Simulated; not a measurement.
# Convergence test, CuO

These are results of an electronic-structure code, DFT r2SCAN, scalar-relativistic, plane waves, PAW, not measurements.

```yaml
crystal:
  lattice:
    - [1.99097, -2.15355, 0.00000]
    - [1.99097, 2.15355, 0.00000]
    - [0.00000, 0.00000, 5.15593]
  atoms:
    - { symbol: Cu, position: [0.00000, 0.50000, 0.00000] }
    - { symbol: Cu, position: [0.50000, 0.00000, 0.50000] }
    - { symbol: O, position: [0.50000, 0.50000, 0.25000] }
    - { symbol: O, position: [0.50000, 0.50000, 0.75000] }
```

| Property | Result |
| --- | --- |
| Γ-centred k-mesh | 14×14×8 |
| occupation rule | Gaussian smearing, 0.1 eV |
| list of starting moments (μB, in atom order) | 0.69 0.69 0.36 0.36 |
| check for lower electronic states after the SCF | asked for but not made |
| valence charge of the PAW sets | Cu 19, O 6 |

The atoms are held and the plane-wave cutoff is swept. Energies are extrapolated to zero smearing and count from the reference run, 700 eV. The cell isn't necessarily relaxed at this level. Pressure is positive in compression and holds a correction for the finite cutoff (Pulay stress).

Times are rough; the reference took 9.4 min on 1 thread of Intel(R) Xeon(R) Processor @ 2.50GHz (Skylake/Cascade Lake), on a shared host, peak memory 1.3 GiB.

```
cutoff (eV)  ΔE (meV/atom) P (GPa) cell moment (μB) plane waves at Γ  wall time (s)
        150          55320    52.93              1.99               173             77
        200          10730    14.51              0.00               283            150
        250           2045    -7.38              0.30               401            270
        300            338    -5.01              1.87               529            180
        350           51.2    -4.32              1.88               659            200
        380           19.0    -4.15              1.89               761            230
        460           4.44    -4.09              1.89               983            310
        500           3.03    -4.09              1.89              1151            330
        520           2.49    -4.09              1.89              1181            450
        600           0.81    -4.11              1.89              1459            440
        700           0.00    -4.12              1.89              1883            560
```

The check for lower electronic states wasn't made in the runs 150, 200, 250, 300, 350, 380, 460, 500, 520, 600, 700.

This form isn't the usual stable structure of the compound.

1 further run of this set didn't finish or converge.